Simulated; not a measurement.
A plane-wave DFT run (scalar-relativistic PAW potentials unless the input names others): input and command.

```yaml
crystal:
  lattice:
    - [0.0, 2.2742384928, 2.2742384928]
    - [2.2742384928, 0.0, 2.2742384928]
    - [2.2742384928, 2.2742384928, 0.0]
  atoms:
    - { symbol: Ga, position: [0.0, 0.0, 0.0] }
    - { symbol: "N", position: [0.7005328925, 0.7005328925, 0.7994671075] }
basis:
  ecutwfc: 420
kpoints:
  mp_grid: { grid: [3, 3, 3] }
hamiltonian:
  xc: pbe
scf:
  occupations: { method: gaussian, width: 0.05 }
output:
  forces: true
  eigenvalues: true
  stress: true
```

```bash
dft run input.yaml --threads 2 --pin off --max-ram 5120MiB --backend cpu --events-out ev --progress --plain --runs-dir out
```

Abridged log:
```
Pseudopotentials: kind: paw
Pseudopotential: Ga, paw, valence charge 13, recommended cutoff 420 eV (normal)
Pseudopotential: N, paw, valence charge 5, recommended cutoff 420 eV (normal)
Functional definition: PBE
Crystal: 2 atoms, lattice volume = 23.525 Å³
Basis set: ecut = 420 eV, 459 PW (Γ), exchange–correlation on 48×48×48 points (8 copies of the dense FFT grid, shifted against one another)
Bands: 13, of which v1, the nominal top of the filled ones, is band 9 counted from 1 (8 counted from 0)
Symmetry: 4 space group operations
Space group: Imm2 (ITA 44), of the structure as read, at distance tolerance 2.9e-5 Å
k-points: 8 of 27 (time reversal used)
Initial density: superposition of atomic densities (neutral atoms: chi_scale 0, normalization atom), corrected by the library's trained network
Initial wavefunctions: pseudopotential atomic-orbital guess
Functional: x = pbe(κ = 0.804, μ = 0.21951497), c = pbe(β = 0.06672455)
SCF iter   1: F=—  HF=-4167.338736 eV  |F-HF|=—  |Δ(HF+E_count)|=         —  Δρ=9.74e-3  dr2=2.59e-2  ethr=1.77e-3  ⟨swp⟩=5.2  Hψ=577  notcnv=0
SCF iter   2: F=—  HF=-4167.332569 eV  |F-HF|=—  |Δ(HF+E_count)|=   6.17e-3  Δρ=3.15e-3  dr2=2.76e-3  ethr=1.44e-4  ⟨swp⟩=2.0  Hψ=194  notcnv=0
SCF iter   3: F=—  HF=-4167.332132 eV  |F-HF|=—  |Δ(HF+E_count)|=   4.37e-4  Δρ=5.73e-4  dr2=3.99e-5  ethr=1.53e-5  ⟨swp⟩=2.2  Hψ=137  notcnv=0
SCF iter   4: F=—  HF=-4167.332150 eV  |F-HF|=—  |Δ(HF+E_count)|=   1.83e-5  Δρ=1.44e-4  dr2=2.82e-6  ethr=2.22e-7  ⟨swp⟩=2.4  Hψ=178  notcnv=0
SCF iter   5: F=-4167.332148 eV  HF=-4167.332148 eV  |F-HF|=4.75e-8  |Δ(HF+E_count)|=   2.22e-6  Δρ=2.18e-5  dr2=6.14e-8  ethr=1.57e-8  ⟨swp⟩=2.0  Hψ=170  notcnv=0
SCF iter   6: F=-4167.332148 eV  HF=-4167.332148 eV  |F-HF|=1.95e-9  |Δ(HF+E_count)|=   8.08e-8  Δρ=5.14e-6  dr2=3.16e-9  ethr=3.41e-10  ⟨swp⟩=2.1  Hψ=381  notcnv=0
SCF 1 converged in 6 iterations: F = -4167.332148 eV  dr2 = 3.16e-9
SCF converged after 6 iterations
Free energy (F): -4167.332148 eV
Harris-Foulkes:  -4167.332148 eV  (|F-HF|=1.95e-9)
Internal energy: -4167.332148 eV  (E = F + TS)
E sigma→0 (E₀):  -4167.332148 eV
Fermi energy:    10.292963 eV
--- Forces (eV/Å), atoms counted from 1 ---
  atom   1  Ga     0.00000000     0.00000000    -2.41502385
  atom   2  N      0.00000000     0.00000000     2.41502129
--- Stress (GPa, compression-positive) ---
        6.635673     -10.519802       0.000000
      -10.519802       6.635673       0.000000
        0.000000       0.000000       1.089105
  P = ⅓ Tr σ = 4.7868 GPa (47.868 kbar)
```

Apart from outputs and empty bands, the input differs from a reference run on usual settings in kpoints.mp_grid.grid: [10, 10, 10] → [3, 3, 3]. The reference, at the same geometry (not necessarily relaxed), gave pressure 4.49 GPa, largest force 2.415 eV/Å, gap on the mesh 1.27 eV. This run converged in 6 SCF iterations (reference: 6) with an energy at zero smearing 148 meV/atom above the reference's, pressure 4.79 GPa, largest force 2.415 eV/Å, gap on the mesh 1.20 eV. Its k mesh is looser than usual, and the result moved.

It took 0.34 s on 2 threads of Arm Neoverse V2, with other jobs on the host, peak memory 0.25 GiB.